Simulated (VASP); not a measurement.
SnAu (Yuanjiangite):

```
CELL_PARAMETERS angstrom
4.31400 0.00000 0.00000
-2.15700 3.73603 0.00000
0.00000 0.00000 5.51200
ATOMIC_POSITIONS crystal
Sn 0.33333 0.66667 0.25000
Sn 0.66667 0.33333 0.75000
Au 0.00000 0.00000 0.00000
Au 0.00000 0.00000 0.50000
```

| Property | Result |
| --- | --- |
| Program | VASP 6.6.1 |
| Task | relaxation of cell and atoms |
| Functional | RPBE |
| Potentials or basis | VASP PAW PBE potentials, release 64 (Sn_d, Au) |
| Cutoff | 600 eV |
| k mesh | 12 × 12 × 7 |
| Occupations | methfessel-paxton, width 0.1 eV |
| Spin | no spin polarisation |

At the start: pressure 9.0 GPa; volume 22.21 Å³/atom.

Q: Where does the relaxation end?

A: Over 3 steps the energy falls by 61.4 meV/atom and the volume is 24.64 Å³/atom (+10.9 %); space group P6_3/mmc (No. 194, to 0.05 Å).

Step by step:
```
step  energy change (eV)  largest force (eV/Å)  pressure (GPa)  volume (Å³)
   1              0.0000                0.0000            8.98        88.84
   2             -0.1505                0.0000           -3.81       105.81
   3             -0.2455                0.0000            0.00        98.55
```

Final structure:
```xyz
4
Lattice="4.4562 0.0000 0.0000 -2.2281 3.8592 0.0000 0.0000 0.0000 5.7305" Properties=species:S:1:pos:R:3 pbc="T T T"
Sn    0.0000    2.5728    1.4326
Sn    2.2281    1.2864    4.2979
Au    0.0000    0.0000    5.7305
Au   -2.2281    3.8592    2.8653
```

Caveat: the PAW data sets were made with another functional, which shifts forces and pressure a little; the volume moved by +11 % from the deposited cell, more than functionals usually miss.

Timing: the RPBE cell relaxation behind this (4 atoms in its input) took 9.5 min of wall time on one MPI rank of AMD EPYC 7R13 (Zen 3). The command was `mpirun -np 1 vasp_std > vasp.out`. The host was shared with other jobs.
